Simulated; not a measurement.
Input and command of a calculation (plane waves; scalar-relativistic PAW potentials unless the input names others):

```yaml
crystal:
  lattice:
    - [3.169094779, 0.0, 0.0]
    - [0.0, 3.169094779, 0.0]
    - [0.0, 0.0, 3.169094779]
  atoms:
    - { symbol: Hf, position: [0.5, 0.5, 0.5] }
    - { symbol: Co, position: [0.0, 0.0, 0.0], spin: 1.26 }
basis:
  ecutwfc: 420
kpoints:
  mp_grid: { grid: [18, 18, 18] }
hamiltonian:
  xc: pbe
scf:
  occupations: { method: gaussian, width: 0.1 }
  n_extra_bands: 16
output:
  forces: true
  eigenvalues: true
  stress: true
magnetization:
  spin_polarized: true
```

```bash
dft run input.yaml --threads 1 --pin off --max-ram 2560MiB --backend cpu --events-out ev --progress --plain --runs-dir out
```

Abridged log:
```
Basis set: ecut = 420 eV, 619 PW (Γ), exchange–correlation on 48×48×48 points (8 copies of the dense FFT grid, shifted against one another)
Bands: 38, of which v1, the nominal top of the filled ones, is band 22 counted from 1 (21 counted from 0)
Symmetry: 48 space group operations
k-points: 220 of 5832
SCF iter   1: F=—  HF=-20847.714106 eV  |F-HF|=—  |Δ(HF+E_count)|=         —  Δρ=4.24e-2 (↑3.81e-2 ↓4.24e-2) dr2=1.18e0  dr2_m=6.51e-2  M=0.974 μB ∫|m|=1.239 μB  β_m=0.30  ethr=2.75e-3  ⟨swp⟩=2.1  Hψ=85658  notcnv=0
Mixer restart at iter 1: flushing history
spin=Collinear: Kerker preconditioning applied to the charge; magnetization (m = ρ↑ − ρ↓) channel mixes plain (no charge-response kernel on spin).
SCF iter   2: F=—  HF=-20847.504318 eV  |F-HF|=—  |Δ(HF+E_count)|=   2.10e-1  Δρ=2.91e-2 (↑1.78e-2 ↓2.91e-2) dr2=8.23e-1  dr2_m=3.64e-2  M=0.951 μB ∫|m|=1.203 μB  β_m=0.37  ethr=2.75e-3  ⟨swp⟩=2.0  Hψ=23986  notcnv=0  defer=1
SCF iter   3: F=—  HF=-20847.932990 eV  |F-HF|=—  |Δ(HF+E_count)|=   4.29e-1  Δρ=2.52e-2 (↑1.49e-2 ↓2.52e-2) dr2=7.19e-1  dr2_m=2.29e-2  M=0.923 μB ∫|m|=1.167 μB  β_m=0.42  ethr=1.91e-3  ⟨swp⟩=2.0  Hψ=22857  notcnv=0  defer=4240
SCF iter   4: F=—  HF=-20848.280345 eV  |F-HF|=—  |Δ(HF+E_count)|=   3.47e-1  Δρ=1.34e-2 (↑8.01e-3 ↓1.34e-2) dr2=2.43e-1  dr2_m=7.70e-3  M=0.870 μB ∫|m|=1.106 μB  β_m=0.66  ethr=1.67e-3  ⟨swp⟩=2.2  Hψ=19663  notcnv=0  defer=4351
SCF iter   5: F=—  HF=-20848.248452 eV  |F-HF|=—  |Δ(HF+E_count)|=   3.19e-2  Δρ=1.75e-2 (↑6.77e-3 ↓1.75e-2) dr2=1.06e-1  dr2_m=9.19e-3  M=0.884 μB ∫|m|=1.126 μB  β_m=0.83  ethr=5.65e-4  ⟨swp⟩=2.4  Hψ=23646  notcnv=0  defer=4423
SCF iter   6: F=—  HF=-20848.276851 eV  |F-HF|=—  |Δ(HF+E_count)|=   2.84e-2  Δρ=1.26e-2 (↑4.21e-3 ↓1.26e-2) dr2=5.97e-2  dr2_m=5.39e-3  M=0.914 μB ∫|m|=1.174 μB  β_m=0.91  ethr=2.46e-4  ⟨swp⟩=2.0  Hψ=19524  notcnv=0  defer=4419
SCF iter   7: F=—  HF=-20848.282761 eV  |F-HF|=—  |Δ(HF+E_count)|=   5.91e-3  Δρ=1.55e-3 (↑1.47e-4 ↓1.55e-3) dr2=5.39e-4  dr2_m=1.79e-4  M=0.925 μB ∫|m|=1.209 μB  β_m=0.83  ethr=1.39e-4  ⟨swp⟩=2.0  Hψ=19819  notcnv=0  defer=4419
SCF iter   8: F=—  HF=-20848.282922 eV  |F-HF|=—  |Δ(HF+E_count)|=   1.61e-4  Δρ=3.78e-4 (↑2.15e-4 ↓3.78e-4) dr2=5.75e-5  dr2_m=1.47e-5  M=0.927 μB ∫|m|=1.217 μB  β_m=0.63  ethr=1.25e-6  ⟨swp⟩=2.0  Hψ=28280  notcnv=0  defer=4398
SCF iter   9: F=—  HF=-20848.282860 eV  |F-HF|=—  |Δ(HF+E_count)|=   6.18e-5  Δρ=1.77e-4 (↑1.02e-4 ↓1.77e-4) dr2=6.01e-6  dr2_m=4.84e-6  M=0.927 μB ∫|m|=1.218 μB  β_m=0.81  ethr=1.34e-7  ⟨swp⟩=2.1  Hψ=23659  notcnv=0  defer=4398
SCF iter  10: F=—  HF=-20848.282864 eV  |F-HF|=—  |Δ(HF+E_count)|=   3.86e-6  Δρ=9.03e-5 (↑1.96e-5 ↓9.03e-5) dr2=2.38e-6  dr2_m=4.22e-7  M=0.927 μB ∫|m|=1.220 μB  β_m=0.91  ethr=1.40e-8  ⟨swp⟩=2.4  Hψ=25820  notcnv=0  defer=4398
SCF iter  11: F=—  HF=-20848.282864 eV  |F-HF|=—  |Δ(HF+E_count)|=   1.06e-7  Δρ=3.92e-5 (↑8.89e-6 ↓3.92e-5) dr2=4.87e-7  dr2_m=7.78e-8  M=0.927 μB ∫|m|=1.221 μB  β_m=0.95  ethr=5.53e-9  ⟨swp⟩=2.4  Hψ=23223  notcnv=0  defer=4398
SCF iter  12: F=—  HF=-20848.282864 eV  |F-HF|=—  |Δ(HF+E_count)|=   1.55e-8  Δρ=3.43e-6 (↑3.43e-6 ↓2.22e-6) dr2=4.39e-9  dr2_m=4.54e-10  M=0.927 μB ∫|m|=1.220 μB  β_m=0.98  ethr=1.13e-9  ⟨swp⟩=1.4  Hψ=17154  notcnv=0  defer=4398
SCF iter  13: F=-20848.282864 eV  HF=-20848.282864 eV  |F-HF|=5.17e-10  |Δ(HF+E_count)|=   1.32e-9  Δρ=9.86e-7 (↑6.52e-7 ↓9.86e-7) dr2=5.81e-10  dr2_m=6.69e-11  M=0.927 μB ∫|m|=1.221 μB  ethr=1.02e-11  ⟨swp⟩=7.4  Hψ=94668  notcnv=0
SCF 1 converged in 13 iterations: F = -20848.282864 eV  dr2 = 5.81e-10
SCF converged after 13 iterations
Magnetization: 0.9270 μB (21.9635 up, 21.0365 down)
Absolute magnetization: 1.2208 μB (∫|ρ↑−ρ↓|, with the PAW one-centre terms)
Spin contamination: 0.0764 ħ² per cell (⟨S²⟩ above its minimum at these occupations)
Per-site moments (μB) at R_I (Å): [(-0.05460902, 1.13211309), (1.06973316, 1.13211309)]
Free energy (F): -20848.282864 eV
Harris-Foulkes:  -20848.282864 eV  (|F-HF|=5.17e-10)
Internal energy: -20848.277264 eV  (E = F + TS)
E sigma→0 (E₀):  -20848.280064 eV
Entropy (-TS):   -0.005601 eV (-2.800 meV/atom)
Fermi energy:    20.529639 eV
--- Forces (eV/Å), atoms counted from 1 ---
  atom   1  Hf     0.00000000     0.00000000     0.00000000
  atom   2  Co     0.00000000     0.00000000     0.00000000
--- Stress (GPa, compression-positive) ---
        0.000780       0.000000       0.000000
        0.000000       0.000780       0.000000
        0.000000       0.000000       0.000780
  P = ⅓ Tr σ = 0.0008 GPa (0.008 kbar)
```

Apart from outputs and the relaxation, which only the reference makes, the input differs from a reference run on usual settings in scf.n_extra_bands: not typed → 16. The reference, at the same geometry, ended its own course with pressure 0.00 GPa, largest force 0.000 eV/Å, no gap on the mesh. This run converged in 13 SCF iterations with an energy at zero smearing within 0.01 meV/atom of the reference's, pressure 0.00 GPa, largest force 0.000 eV/Å, no gap on the mesh.

The run took 46 s on 1 thread of Arm Neoverse V2, with other jobs on the host, peak memory 0.64 GiB.